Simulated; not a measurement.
Crystal: AlGaAs2.

```
As Ga Al
1.0
     2.00566    1.15797    6.54588
    -2.00566    1.15797    6.54588
     0.00000   -2.31594    6.54588
As Ga Al
2 1 1
Direct
  0.37473 0.37473 0.37473
  0.87516 0.87516 0.87516
  0.49987 0.49987 0.49987
  0.00024 0.00024 0.00024
```

The cell comes from a database or a generator and needn't be the stable form of this composition.

Base run:

| Item | Value |
| --- | --- |
| Program | unnamed code |
| Functional | r2SCAN |
| Potentials or basis | built-in PAW |
| Cutoff | 500 eV |
| Density cutoff | 2000 eV |
| k mesh | 8 × 8 × 8 |
| Occupations | fermi-dirac, width 0.05 eV |
| Spin | no spin polarisation |

Its results: band gap on the k mesh 1.34 eV, direct.

The run is repeated on the same cell with these changes: functional from r2SCAN to PBEsol; cutoff from 500 eV to 420 eV; density cutoff from 2000 eV to 1680 eV; occupations from fermi-dirac, width 0.05 eV to fixed. What comes out?

Band gap on the k mesh 0.81 eV, direct.

Not every run made on this cell is shown here.

Cost: of two timed runs behind this (inputs of 4 atoms), the shorter took 23 s of wall time and the longer 84 s, on 2 threads of Intel Xeon 6975P-C (Granite Rapids). Among them: r2SCAN band structure, 23 s. The hosts were shared, and the program was a development build.
